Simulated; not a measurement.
# SiO2: random displacements

The calculation used DFT PBE, scalar-relativistic, plane waves, PAW. The runs took a 420 eV cutoff, a Γ-centred 6×6×4 mesh and Gaussian smearing (0.05 eV). No spin polarisation. Energies are free energies at this smearing, counted from the undisturbed cell; pressure is positive in compression.

Reference structure (relaxed at this level; this form isn't the usual structure):

```
CELL_PARAMETERS angstrom
5.10538 0.00000 0.00000
-2.55269 4.42139 0.00000
0.00000 0.00000 5.58505
ATOMIC_POSITIONS crystal
Si 0.00000 0.50000 0.33333
Si 0.50000 0.50000 0.66667
Si 0.50000 0.00000 0.00000
O 0.58396 0.79198 0.83333
O 0.79198 0.58396 0.50000
O 0.79198 0.20802 0.16667
O 0.41604 0.20802 0.83333
O 0.20802 0.41604 0.50000
O 0.20802 0.79198 0.16667
```

The atoms are displaced (Å, in the unstrained cell):

| atom | ux | uy | uz |
| --- | --- | --- | --- |
| Si1 | 0.259 | -0.156 | -0.387 |
| Si2 | 0.008 | -0.057 | -0.151 |
| Si3 | -0.335 | 0.007 | 0.261 |
| O4 | 0.132 | -0.226 | 0.250 |
| O5 | 0.062 | -0.025 | -0.048 |
| O6 | 0.131 | -0.087 | -0.541 |
| O7 | -0.200 | 0.236 | -0.027 |
| O8 | -0.134 | 0.274 | 0.133 |
| O9 | 0.075 | 0.034 | 0.509 |

Strain (Voigt, engineering shear): (0.0663, -0.0051, -0.0173, -0.0761, 0.0177, -0.0557).

Problem. What are the energy change, the stress and the forces?

Solution. ΔE = 1098.9 meV/atom; stress (xx, yy, zz, yz, xz, xy; compression positive) (-16.05, 26.11, -7.18, -5.66, 4.07, 5.95) GPa; gap on the mesh 0.64 eV.
| atom | Fx (eV/Å) | Fy | Fz |
| --- | --- | --- | --- |
| Si1 | -2.59 | -5.85 | 7.16 |
| Si2 | 0.68 | 5.24 | -2.07 |
| Si3 | 3.71 | 1.35 | -7.08 |
| O4 | -3.38 | 2.10 | 0.21 |
| O5 | -1.01 | -2.09 | -1.34 |
| O6 | -0.55 | 2.51 | 2.11 |
| O7 | 2.66 | -10.08 | 7.27 |
| O8 | 0.00 | -2.17 | -2.99 |
| O9 | 0.49 | 9.00 | -3.26 |

Cost: 1 run of about 0.66 core-minutes, on Arm Neoverse V1 (shared hosts).